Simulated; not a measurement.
# Formation energy of GdPt2Si2

Computed with an electronic-structure code (plane waves, PAW, 420 eV cutoff): PBE, scalar-relativistic, collinear spin, Γ-centred 6×6×4 mesh, 0.05 eV Gaussian smearing; PAW files: the program's generated set soft_2.

The chain of runs began from a cell as deposited in COD, expanded in volume.

The structure is tetragonal, space group P4/nmm (No. 129). Conventional cell: a = 4.219 Å, b = 4.219 Å, c = 9.889 Å, α = 90.00°, β = 90.00°, γ = 90.00°. Around Gd (site symmetry 4mm) lie 8 Si at 3.21 to 3.22 Å and 9 Pt at 3.22 to 3.65 Å. Si (site symmetry -4m2) is surrounded by 4 Pt at 2.43 Å. Si (site symmetry 4mm) is surrounded by 5 Pt at 2.41 to 2.49 Å. Around Pt (site symmetry -4m2) lie 4 Si at 2.49 Å. Pt (site symmetry 4mm) is surrounded by 5 Si at 2.41 to 2.43 Å. (Shells end 15 % past the nearest neighbour.)

The elements were computed in their standard states with the same datasets, cutoff and functional. The compound's run is ferromagnetic, with site spin moments Gd 6.98; Pt 0.08 μB. Absolute energies hang on the potentials; compare differences alone.

Energy of the relaxed cell (10 atoms, smearing extrapolated to zero): -71310.639 eV. Elements, in eV/atom: Gd -9332.227, Si -635.810, Pt -12523.011.

Task: What is the formation energy?

Result: [-71310.639 − (2 × -9332.227 + 4 × -635.810 + 4 × -12523.011)] / 10 = -1.09 eV/atom, or -105 kJ per mole of atoms.

The value is for 0 K, without zero-point energy. A negative value shows stability against the elements alone, not against other compounds or structures.

Without a U the 4f levels of Gd lie too near the Fermi level, so their share of the states there, and what hangs on it, is overstated. These numbers lack spin–orbit coupling. The run wasn't fully tested for a lower electronic state. Site moments are of spin, integrated over atomic spheres.

Run time: the run behind this (10 atoms in its input, 3 SCF iterations) took 75 s (wall time) on 4 threads of Arm Neoverse V2, with a peak memory of 2.1 GiB. Command: `dft run input.yaml --threads 4 --pin off --max-ram 8192MiB --backend cpu --events-out ev --progress --plain --runs-dir out`. The host was shared, so the time is rough. The program was a development build.
